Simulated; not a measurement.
# SiNi3 (R-3m): a series of runs

The runs below take SiNi3 through elastic constants, single point, equation of state, with PBEsol, LDA.

Everything below comes from runs of the program. Logs are shortened: lines on timing, memory, paths and dates and some standing lists are left out, and cuts for length are marked.

## 1. The structure

It takes space group R-3m (No. 166, trigonal). The conventional cell has a = 2.586 Å, b = 2.586 Å, c = 22.986 Å, α = 90.00°, β = 90.00°, γ = 120.00°. Around Ni (site symmetry 3m) lie 3 Si at 2.34 Å and 9 Ni at 2.52 to 2.59 Å. Ni (site symmetry -3m) has 12 Ni at 2.52 to 2.59 Å as nearest neighbours. Around Si (site symmetry -3m) lie 6 Ni at 2.34 Å and 6 Si at 2.59 Å.

The cell comes from a database or a generator and needn't be the stable form of this composition.

## 2. Elastic constants, PBEsol, collinear spin, ferromagnetic start

input.yaml reads:

```yaml
crystal:
  lattice:
    - [1.2928041287, 0.7464008117, 7.661989331]
    - [-1.2928041287, 0.7464008117, 7.661989331]
    - [0.0, -1.4928016234, 7.661989331]
  atoms:
    - { symbol: Ni, position: [0.254733, 0.254733, 0.254733], spin: 1.0 }
    - { symbol: Ni, position: [0.5, 0.5, 0.5], spin: 1.0 }
    - { symbol: Ni, position: [0.745267, 0.745267, 0.745267], spin: 1.0 }
    - { symbol: Si, position: [0.0, 0.0, 0.0] }
hamiltonian:
  xc: pbesol
  pseudopotentials: { kind: paw }
magnetization:
  spin_polarized: true
kpoints:
  mp_grid: { grid: [10, 10, 10] }
scf:
  occupations: { method: fermi_dirac, width: 0.05 }
output:
  forces: true
  stress: true
elastic:
  mode: relaxed_ion
  stencil: two_point
```

Potentials or basis: built-in PAW.

Command:

```
> dft run input.yaml --threads 2 --pin off --max-ram 5632MiB --backend cpu --events-out ev --progress --plain --runs-dir out
```

The program printed:

```text
Warning: RAYON_NUM_THREADS=2 ignored (pool sized by the plan → 2); use --threads N
Engine: dft, x86_64-unknown-linux-gnu
Pseudopotentials: kind: paw
Pseudopotential: Ni, paw, valence charge 18, recommended cutoff 420 eV (normal), Ni.paw
Pseudopotential: Si, paw, valence charge 4, recommended cutoff 420 eV (normal), Si.paw
Functional definition: PBEsol
  exchange = pbesol_x
  correlation = pbesol_c
Crystal: 4 atoms, lattice volume = 44.361 Å³
Basis set: ecut = 420 eV, 889 PW (Γ), exchange–correlation on 108×108×108 points (8 copies of the dense FFT grid, shifted against one another)
Bands: 37, of which v1, the nominal top of the filled ones, is band 29 counted from 1 (28 counted from 0)
Symmetry: 12 space group operations
Space group: R-3m (ITA 166), of the structure as read, at distance tolerance 3.5e-5 Å
Magnetic group: BNS 166.97 (UNI 1327), of the structure as read, at distance tolerance 3.5e-5 Å
k-points: 116 of 1000
Non-local potential: Ni, projectors of the file, l = 0: 3, l = 1: 2, l = 2: 3, l = 3: 1
Non-local potential: Si, projectors of the file, l = 0: 2, l = 1: 2, l = 2: 2
PAW form: soft (Blöchl's): semilocal exchange-correlation on the pseudo side does not see the compensation charge
PAW frozen core: Ni, regenerated for the run's functional, and the local potential with it (the file was generated under x = pbe(κ = 0.804, μ = 0.2195149727645171), c = pbe(β = 0.06672455060314922))
PAW frozen core: Si, regenerated for the run's functional, and the local potential with it (the file was generated under x = pbe(κ = 0.804, μ = 0.2195149727645171), c = pbe(β = 0.06672455060314922))
PAW one-centre angular grid: Ni, 590 points (default); XC on 64 Gauss nodes
PAW one-centre angular grid: Si, 110 points (default); XC on 64 Gauss nodes
Initial density: superposition of atomic densities (chi_scale 0.1, normalization cell)
Starting moments: Σ|m| = 3 μB on 3 of 4 sites
Initial wavefunctions: pseudopotential atomic-orbital guess
Functional: x = pbesol(κ = 0.804, μ = 0.12345679012345678), c = pbesol(β = 0.046)
SCF 1 converged in 14 iterations: F = -18037.220191 eV  dr2 = 2.79e-8
a single point of the input's cell can leave the moments in the input for a lower state (scf.lower_state_search): this run first made a single point of its cell. This run's own SCFs start from the density of the state that the single point found, with the moments in the input. The single point stayed on the moments in the input.
[... 1 line left out ...]
Stability of the state it starts from, as read at its close in the collinear treatment: not read negative (Ritz values of 1 − χ₀K, real part plus size of imaginary part, from 0.54 to 0.61, by its mixing steps under the symmetry group of the SCF that read it); its run was given moments
Starting moments: Σ|m| = 3 μB on 3 of 4 sites; this step starts from the density that it was given
[... 2 lines left out ...]
eigensolver tolerance schedule: the retry pair's looser diagonalisation over-reported the residual by 329537.38 of it (diagonalisation noise at an unbounded share of the residual, at the tolerance the schedule requests for it); recorded, not acted on — ethr = c·dr2/N_el stays at c = 1.0e-1
[... 7 lines left out ...]
[... 529 lines left out ...]
--- Per-component energies (eV) ---
  E_band       = -881.814473
  E_kinetic    = 896.004427
  E_local      = -12580.675527  (includes V_loc(G=0)·N_el)
  E_nonlocal   = 1936.695120
  E_hartree    = 5411.209028
  E_xc         = -310.870349
  E_vxc        = -378.439465  (∫ρ·V_xc dr)
  E_paw        = -5286.269583  (= ΣΔE_a)
  E_vpaw       = -1577.818486  (= ΣTr[D̂ρ^β])
  E_aug_tail   = 0.001424  (compensation charges beyond the density's cutoff)
  E_ewald      = -8103.904419
  E_core_change = 0.623427  (= ΣΔE_core)
  E_smearing   = -0.034005  (= −TS)
  E_closure    = -0.000000  (closes the sum)
  Σ components = -18037.220456   (vs F -18037.220456, Δ=0.00e0)
--- Forces (eV/Å), atoms counted from 1 ---
  atom   1  Ni     0.00000000    -0.00000000     0.00000031
  atom   2  Ni    -0.00000000    -0.00000000    -0.00000000
  atom   3  Ni     0.00000000     0.00000000    -0.00000031
  atom   4  Si    -0.00000000    -0.00000000     0.00000000
  max |Σ_I F_I| component: 1.68e-29 eV/Å
--- Stress (GPa, compression-positive) ---
       -5.714956       0.000000       0.000000
        0.000000      -5.714956       0.000000
        0.000000       0.000000      -6.612525
  P = ⅓ Tr σ = -6.0141 GPa (-60.141 kbar)
--- Band table (eV; the first three rows and the last of 232) ---
[... 4 lines left out ...]
--- Elastic constants: 3 strain directions × 2 members + reference (group order 12) ---
  dense FFT box of the reference and of every strained cell: 54×54×54
  strains applied: 11, 33, 23; error gains: componentwise 1.00 (the most a stress slope's error grows in a printed constant), spectral 1.41 (1 for all six strains in a standard setting)
  reference relaxed by the batch: 4 steps; max|allowed force component| 5.56e-2 eV/Å at the deck's positions, 5.41e-7 at the last accepted step, 3.09e-7 by the solve of record
  largest displacement 4.7e-3 Å; the constants are those of the deck's cell at these positions:
  atoms:
    - { symbol: Ni, position: [0.25493953275674225, 0.25493953275674225, 0.25493953275674225] }
    - { symbol: Ni, position: [0.5, 0.5, 0.5] }
    - { symbol: Ni, position: [0.7450604672432579, 0.7450604672432579, 0.7450604672432579] }
    - { symbol: Si, position: [-4.716800148750241e-21, -4.716800148750222e-21, -4.716800148750224e-21] }
  C = ∂σ_k/∂η_j (tension-positive GPa; Voigt order 11 22 33 23 13 12):
       264.742    133.539    104.349     19.648      0.000      0.000
       133.539    264.742    104.349    -19.648      0.000      0.000
       103.431    103.431    382.859      0.000      0.000      0.000
        19.651    -19.651     -0.000     73.043      0.000      0.000
        -0.000     -0.000     -0.000     -0.000     73.043     19.651
         0.000      0.000      0.000      0.000     19.648     65.601
  reference stress σ⁰ (GPa):      5.715      5.715      6.613     -0.000     -0.000     -0.000
  C* (energy form; C + prestress term) asymmetry max|C*_kj − C*_jk| = 2.082e-2 GPa — a small one proves nothing (zero by symmetry where the batch's group is 432, −43m or m−3m); a large one is finite-difference/SCF noise where every solve meets its electron count
  moduli (Voigt/Reuss/Hill, GPa): K = 177.22/174.90/176.06   G = 80.41/70.36/75.38   E = 197.90   ν = 0.313
  mechanically stable: yes (min eigenvalue of sym C = 49.32 GPa)
  strain η (Voigt 11):  stress-route row diagonal C_11 = 264.74 GPa, energy-path curvature d²(F+E_count+ΔE)/dδ²/Ω₀ = 264.16 GPa
         δ    σ_11 (GPa)             F (eV)   n_scf  n_hpsi   n_pw
    -2.000e-3       5.1796      -18037.2234722       3  228821    894   relax 4 steps, max|allowed force component| 1.30e-5 eV/Å
     2.000e-3       6.2386      -18037.2171441       3  234749    896   relax 3 steps, max|allowed force component| 8.09e-7 eV/Å
  strain η (Voigt 33):  stress-route row diagonal C_33 = 382.86 GPa, energy-path curvature d²(F+E_count+ΔE)/dδ²/Ω₀ = 382.19 GPa
         δ    σ_33 (GPa)             F (eV)   n_scf  n_hpsi   n_pw
    -2.000e-3       5.8412      -18037.2239051       3   96892    896   relax 3 steps, max|allowed force component| 7.66e-8 eV/Å
     2.000e-3       7.3726      -18037.2165807       2   70131    899   relax 3 steps, max|allowed force component| 2.60e-7 eV/Å
  strain η (Voigt 23):  stress-route row diagonal C_44 = 73.04 GPa, energy-path curvature d²(F+E_count+ΔE)/dδ²/Ω₀ = 69.17 GPa
         δ    σ_23 (GPa)             F (eV)   n_scf  n_hpsi   n_pw
    -2.000e-3      -0.1453      -18037.2204164       2  170872    896   relax 3 steps, max|allowed force component| 1.63e-6 eV/Å
     2.000e-3       0.1469      -18037.2204167       2  165924    896   relax 3 steps, max|allowed force component| 3.16e-7 eV/Å
```

It took 6.2 min on 2 threads of Intel Xeon 6975P-C (Granite Rapids), shared host; peak memory 1.2 GiB.

Results:

- Free energy: -18037.2205 eV
- Pressure: -6.0 GPa
- Band gap on the k mesh: none (metal or under the smearing width)
- Net moment: 0.62 μB per cell
- Absolute moment: 0.71 μB per cell
- Site moments: Ni +0.09, +0.47; Si -0.00 μB
- Voigt bulk modulus: 177 GPa

Elastic tensor in Voigt notation (GPa, in the Cartesian axes of the cell as first typed):
```
265 134 104  20   0   0
134 265 104 -20   0   0
103 103 383   0   0   0
 20 -20   0  73   0   0
  0   0   0   0  73  20
  0   0   0   0  20  66
```

Caveat: the cell is more than 3 GPa from zero pressure, which shifts response properties; elastic constants of metals need much finer meshes, so these are rough; the PAW data sets come from PBE, with cores solved anew for the run's functional, which leaves a small shift of forces and pressure.

## 3. Single point, LDA, collinear spin, ferromagnetic start, 10.42 Å³/atom (volume scaled by 0.94)

input.yaml reads:

```yaml
crystal:
  lattice:
    - [1.2664129658, 0.7311638667, 7.5055783138]
    - [-1.2664129658, 0.7311638667, 7.5055783138]
    - [0.0, -1.4623277334, 7.5055783138]
  atoms:
    - { symbol: Ni, position: [0.254733, 0.254733, 0.254733], spin: 1.0 }
    - { symbol: Ni, position: [0.5, 0.5, 0.5], spin: 1.0 }
    - { symbol: Ni, position: [0.745267, 0.745267, 0.745267], spin: 1.0 }
    - { symbol: Si, position: [0.0, 0.0, 0.0] }
hamiltonian:
  xc: lda
  pseudopotentials: { kind: paw }
magnetization:
  spin_polarized: true
kpoints:
  mp_grid: { grid: [12, 12, 12] }
scf:
  occupations: { method: fermi_dirac, width: 0.05 }
output:
  forces: true
  stress: true
  eigenvalues: true
```

Potentials or basis: built-in PAW.

Command:

```
> dft run input.yaml --threads 2 --pin off --max-ram 5632MiB --backend cpu --events-out ev --progress --plain --runs-dir out
```

Wall time 37 s (2 threads of Intel Xeon 6975P-C (Granite Rapids), shared host); peak memory 1.9 GiB.

It converged, with:

| Property | Result |
| --- | --- |
| Free energy | -17929.6237 eV |
| Pressure | -0.1 GPa |
| Largest force | 0.099 eV/Å |
| Band gap on the k mesh | none (metal or under the smearing width) |
| Net moment | 0.00 μB per cell |
| Absolute moment | 0.00 μB per cell |

Caveat: the PAW data sets come from PBE, with cores solved anew for the run's functional, which leaves a small shift of forces and pressure; the starting moments weren't kept.

## 4. Single point, LDA, collinear spin, ferromagnetic start, 10.65 Å³/atom (volume scaled by 0.96)

Changes to input.yaml since step 3:

```diff
@@ -2,5 +2,5 @@
   lattice:
-    - [1.2664129658, 0.7311638667, 7.5055783138]
-    - [-1.2664129658, 0.7311638667, 7.5055783138]
-    - [0.0, -1.4623277334, 7.5055783138]
+    - [1.2753316608, 0.7363130776, 7.5584362406]
+    - [-1.2753316608, 0.7363130776, 7.5584362406]
+    - [0.0, -1.4726261553, 7.5584362406]
   atoms:
```

Command:

```
> dft run input.yaml --threads 2 --pin off --max-ram 5632MiB --backend cpu --events-out ev --progress --plain --runs-dir out
```

Run time: 37 s. Hardware: 2 threads of Intel Xeon 6975P-C (Granite Rapids), shared host; peak memory 1.9 GiB.

Results (log left out):

* Free energy: -17929.6098 eV
* Pressure: -4.8 GPa
* Largest force: 0.026 eV/Å
* Band gap on the k mesh: none (metal or under the smearing width)
* Net moment: 0.00 μB per cell
* Absolute moment: 0.00 μB per cell

Caveat: the PAW data sets come from PBE, with cores solved anew for the run's functional, which leaves a small shift of forces and pressure; the starting moments weren't kept.

## 5. Single point, LDA, collinear spin, ferromagnetic start, 10.87 Å³/atom (volume scaled by 0.98)

Changes to input.yaml since step 4:

```diff
@@ -2,5 +2,5 @@
   lattice:
-    - [1.2753316608, 0.7363130776, 7.5584362406]
-    - [-1.2753316608, 0.7363130776, 7.5584362406]
-    - [0.0, -1.4726261553, 7.5584362406]
+    - [1.2841273295, 0.7413912593, 7.6105650344]
+    - [-1.2841273295, 0.7413912593, 7.6105650344]
+    - [0.0, -1.4827825187, 7.6105650344]
   atoms:
```

Command:

```
> dft run input.yaml --threads 2 --pin off --max-ram 5632MiB --backend cpu --events-out ev --progress --plain --runs-dir out
```

It took 18 s on 2 threads of Intel Xeon 6975P-C (Granite Rapids), shared host; peak memory 0.77 GiB.

The run converged. Its results:

* Free energy: -17929.5717 eV
* Pressure: -8.9 GPa
* Largest force: 0.043 eV/Å
* Band gap on the k mesh: none (metal or under the smearing width)
* Net moment: 0.00 μB per cell
* Absolute moment: 0.00 μB per cell

Caveat: the PAW data sets come from PBE, with cores solved anew for the run's functional, which leaves a small shift of forces and pressure; the starting moments weren't kept.

## 6. Single point, LDA, collinear spin, ferromagnetic start, 11.09 Å³/atom

Changes to input.yaml since step 5:

```diff
@@ -2,5 +2,5 @@
   lattice:
-    - [1.2841273295, 0.7413912593, 7.6105650344]
-    - [-1.2841273295, 0.7413912593, 7.6105650344]
-    - [0.0, -1.4827825187, 7.6105650344]
+    - [1.2928041287, 0.7464008117, 7.661989331]
+    - [-1.2928041287, 0.7464008117, 7.661989331]
+    - [0.0, -1.4928016234, 7.661989331]
   atoms:
```

Potentials or basis: built-in PAW.

Command:

```
> dft run input.yaml --threads 2 --pin off --max-ram 5632MiB --backend cpu --events-out ev --progress --plain --runs-dir out
```

Wall time 18 s (2 threads of Intel Xeon 6975P-C (Granite Rapids), shared host); peak memory 0.77 GiB.

Results (log left out):

```
Free energy            : -17929.5122 eV
Pressure               : -12.5 GPa
Largest force          : 0.107 eV/Å
Band gap on the k mesh : none (metal or under the smearing width)
Net moment             : 0.20 μB per cell
Absolute moment        : 0.23 μB per cell
Site moments           : Ni +0.02, +0.16; Si -0.00 μB
```

Caveat: the PAW data sets come from PBE, with cores solved anew for the run's functional, which leaves a small shift of forces and pressure; the starting moments weren't kept.

## 7. Single point, LDA, collinear spin, ferromagnetic start, 11.31 Å³/atom (volume scaled by 1.02)

Changes to input.yaml since step 6:

```diff
@@ -2,5 +2,5 @@
   lattice:
-    - [1.2928041287, 0.7464008117, 7.661989331]
-    - [-1.2928041287, 0.7464008117, 7.661989331]
-    - [0.0, -1.4928016234, 7.661989331]
+    - [1.301365995, 0.7513440075, 7.712732461]
+    - [-1.301365995, 0.7513440075, 7.712732461]
+    - [0.0, -1.502688015, 7.712732461]
   atoms:
@@ -23 +23,5 @@
   eigenvalues: true
+  write_density: true
+  write_potential: true
+  elf: true
+  volumetric_format: npy
```

Command:

```
> dft run input.yaml --threads 2 --pin off --max-ram 5632MiB --backend cpu --events-out ev --progress --plain --runs-dir out
```

Run time: 21 s. Hardware: 2 threads of Intel Xeon 6975P-C (Granite Rapids), shared host; peak memory 0.77 GiB.

Results (log left out):

```yaml
Free_energy: -17929.4340 eV
Pressure: -15.7 GPa
Largest_force: 0.165 eV/Å
Band_gap_on_the_k_mesh: none (metal or under the smearing width)
Net_moment: 0.32 μB per cell
Absolute_moment: 0.37 μB per cell
Site_moments: Ni +0.04, +0.26; Si -0.00 μB
```

Caveat: the PAW data sets come from PBE, with cores solved anew for the run's functional, which leaves a small shift of forces and pressure.

## 8. Single point, LDA, collinear spin, ferromagnetic start, 11.53 Å³/atom (volume scaled by 1.04)

Changes to input.yaml since step 7:

```diff
@@ -2,5 +2,5 @@
   lattice:
-    - [1.301365995, 0.7513440075, 7.712732461]
-    - [-1.301365995, 0.7513440075, 7.712732461]
-    - [0.0, -1.502688015, 7.712732461]
+    - [1.3098166603, 0.7562230014, 7.7628165427]
+    - [-1.3098166603, 0.7562230014, 7.7628165427]
+    - [0.0, -1.5124460028, 7.7628165427]
   atoms:
@@ -23,5 +23 @@
   eigenvalues: true
-  write_density: true
-  write_potential: true
-  elf: true
-  volumetric_format: npy
```

Command:

```
> dft run input.yaml --threads 2 --pin off --max-ram 5632MiB --backend cpu --events-out ev --progress --plain --runs-dir out
```

Run time: 16 s. Hardware: 2 threads of Intel Xeon 6975P-C (Granite Rapids), shared host; peak memory 0.79 GiB.

It converged, with:

```
Free energy            : -17929.3393 eV
Pressure               : -18.5 GPa
Largest force          : 0.217 eV/Å
Band gap on the k mesh : none (metal or under the smearing width)
Net moment             : 0.41 μB per cell
Absolute moment        : 0.46 μB per cell
Site moments           : Ni +0.06, +0.31; Si -0.00 μB
```

Caveat: the PAW data sets come from PBE, with cores solved anew for the run's functional, which leaves a small shift of forces and pressure.

## 9. Single point, LDA, collinear spin, ferromagnetic start, 11.76 Å³/atom (volume scaled by 1.06)

Changes to input.yaml since step 8:

```diff
@@ -2,5 +2,5 @@
   lattice:
-    - [1.3098166603, 0.7562230014, 7.7628165427]
-    - [-1.3098166603, 0.7562230014, 7.7628165427]
-    - [0.0, -1.5124460028, 7.7628165427]
+    - [1.3181596665, 0.7610398383, 7.8122625671]
+    - [-1.3181596665, 0.7610398383, 7.8122625671]
+    - [0.0, -1.5220796766, 7.8122625671]
   atoms:
```

Potentials or basis: built-in PAW.

Command:

```
> dft run input.yaml --threads 2 --pin off --max-ram 5632MiB --backend cpu --events-out ev --progress --plain --runs-dir out
```

It took 17 s on 2 threads of Intel Xeon 6975P-C (Granite Rapids), shared host; peak memory 0.79 GiB.

Results (log left out):

| Quantity | Value |
| --- | --- |
| Free energy | -17929.2300 eV |
| Pressure | -20.9 GPa |
| Largest force | 0.264 eV/Å |
| Band gap on the k mesh | none (metal or under the smearing width) |
| Net moment | 0.47 μB per cell |
| Absolute moment | 0.54 μB per cell |
| Site moments | Ni +0.07, +0.36; Si -0.00 μB |

Caveat: the PAW data sets come from PBE, with cores solved anew for the run's functional, which leaves a small shift of forces and pressure.

## 10. Equation of state, LDA, collinear spin, ferromagnetic start

Potentials or basis: built-in PAW.

This step only gathers the single runs of the series.

What came out:

| Property | Result |
| --- | --- |
| Equilibrium volume | 10.42 Å³/atom (rough: see the caveat) |
| Bulk modulus at fixed shape and positions | 234 GPa (rough) |

Energy against volume, from the lowest point:
```tsv
volume (Å³/atom)	energy (meV/atom)
10.425	0.00
10.647	3.47
10.868	12.99
11.090	27.87
11.312	47.43
11.534	71.10
11.756	98.42
```

Caveat: the minimum lies near or beyond the end of the volumes run; the cell was scaled at fixed shape and fractional positions, which overstates the stiffness of a crystal with free parameters, most of all of layers and chains.
